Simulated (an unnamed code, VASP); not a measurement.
# One calculation of H4C, two programs

File INCAR:

```
SYSTEM = H4C
PREC = Accurate
ENCUT = 520
EDIFF = 1E-6
ISMEAR = 0
SIGMA = 0.1
LREAL = .FALSE.
LASPH = .TRUE.
NELM = 100
ALGO = Normal
ISIF = 2
LWAVE = .FALSE.
LCHARG = .FALSE.
GGA = PE
IVDW = 12
NBANDS = 12
```

The input KPOINTS:

```
regular mesh
0
G
  6 6 6
  0 0 0
```

Contents of POSCAR:

```
H4C
1.0
   -2.4789246809      2.4789246809      2.4789246809
    2.4789246809     -2.4789246809      2.4789246809
    2.4789246809      2.4789246809     -2.4789246809
H C
4 1
Direct
    0.0000000000      0.0000000000      0.7463128700
    0.7463128700      0.0000000000      0.0000000000
    0.0000000000      0.7463128700      0.0000000000
    0.2536871300      0.2536871300      0.2536871300
    0.0000000000      0.0000000000      0.0000000000
```

Input for the unnamed code:

```yaml
crystal:
  lattice:
    - [-2.4789246809, 2.4789246809, 2.4789246809]
    - [2.4789246809, -2.4789246809, 2.4789246809]
    - [2.4789246809, 2.4789246809, -2.4789246809]
  atoms:
    - { symbol: H, position: [0.0, 0.0, 0.74631287] }
    - { symbol: H, position: [0.74631287, 0.0, 0.0] }
    - { symbol: H, position: [0.0, 0.74631287, 0.0] }
    - { symbol: H, position: [0.25368713, 0.25368713, 0.25368713] }
    - { symbol: C, position: [0.0, 0.0, 0.0] }
basis:
  ecutwfc: 420
kpoints:
  mp_grid: { grid: [6, 6, 6] }
hamiltonian:
  xc: pbe
  dispersion: d3bj
scf:
  occupations: { method: gaussian, width: 0.1 }
output:
  forces: true
  stress: true
  eigenvalues: true
```

The cell comes from a database or a generator and needn't be the stable form of this composition.

Alike in both runs: task single point; functional PBE; dispersion D3(BJ); k mesh 6 × 6 × 6; occupations gaussian, width 0.1 eV; no spin polarisation.

|  | VASP | unnamed code |
| --- | --- | --- |
| version | VASP 6.6.1 | unnamed code |
| potentials or method | VASP PAW PBE potentials, release 64 (H, C) | scalar-relativistic, plane waves, PAW |
| plane-wave cutoff (eV) | 520 | 420 |
| valence electrons in the cell | 8 | 8 |

|  | VASP | unnamed code | unnamed code less VASP |
| --- | --- | --- | --- |
| gap on the k mesh at the Fermi level (eV) | 7.69 | 7.70 | +0.003 |
| least direct gap on the mesh (eV) | 7.69 | 7.70 | +0.003 |
| pressure (GPa) | 0.4 | 0.5 | +0.09 |
| rms of the force components (eV/Å) | 0.124 | 0.113 | -0.0111 |

Atom by atom the forces differ by 0.011 eV/Å (rms over components).

A k mesh can miss the band edges. Expect the measured gap to be larger: semilocal functionals such as PBE lack the derivative discontinuity.

Time and hardware:

- unnamed code: 0.91 s of wall time on 4 threads of an Arm Neoverse V1, started by `dft run input.yaml --threads 4 --pin off --max-ram 9216MiB --backend cpu --events-out ev --progress --plain --runs-dir out`.

Each run was timed once on a shared host, so it is rough. A run may also have computed things that aren't shown. The unnamed code was a development build. These times show the scale of the cost.
